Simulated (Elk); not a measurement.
# MgS (Niningerite) in Elk: the effect of functional

Crystal: MgS (Niningerite).

```xyz
2
Lattice="0.0000 2.6016 2.6016 2.6016 0.0000 2.6016 2.6016 2.6016 0.0000" Properties=species:S:1:pos:R:3 pbc="T T T"
S     2.6016    2.6016    2.6016
Mg    0.0000    0.0000    0.0000
```

Alike in all runs:

| Property | Result |
| --- | --- |
| Program | Elk 11.2.3 (patched build) |
| Task | band structure |
| Potentials or basis | APW+lo |
| rgkmax | 8 |
| k mesh | 9 × 9 × 9 |
| Occupations | fermi-dirac, width 0.05 eV |
| Spin | no spin polarisation |

Problem. One run gave: gap on the mesh 2.92 eV. Which functional did it use?
A. PBE
B. PBEsol
C. LDA
D. TB-mBJ

Solution. A.

| functional | gap on the mesh (eV) |
| --- | --- |
| PBEsol | 2.84 |
| LDA | 2.69 |
| PBE | 2.92 |
| TB-mBJ | 4.13 |

Caveats: the mesh misses the band edges, which the band path finds closer together; this is a model potential without an energy functional, so only levels have meaning (some runs).

Cost: 4 timed runs behind this (inputs of 2 atoms) took 8.6 to 32 s of wall time each, on 4 threads of Intel Xeon Platinum 8259CL (Skylake/Cascade Lake). For example: PBE band structure, 8.6 s; TB-mBJ band structure, 32 s. This isn't a like-for-like benchmark. The hosts were shared with other jobs.
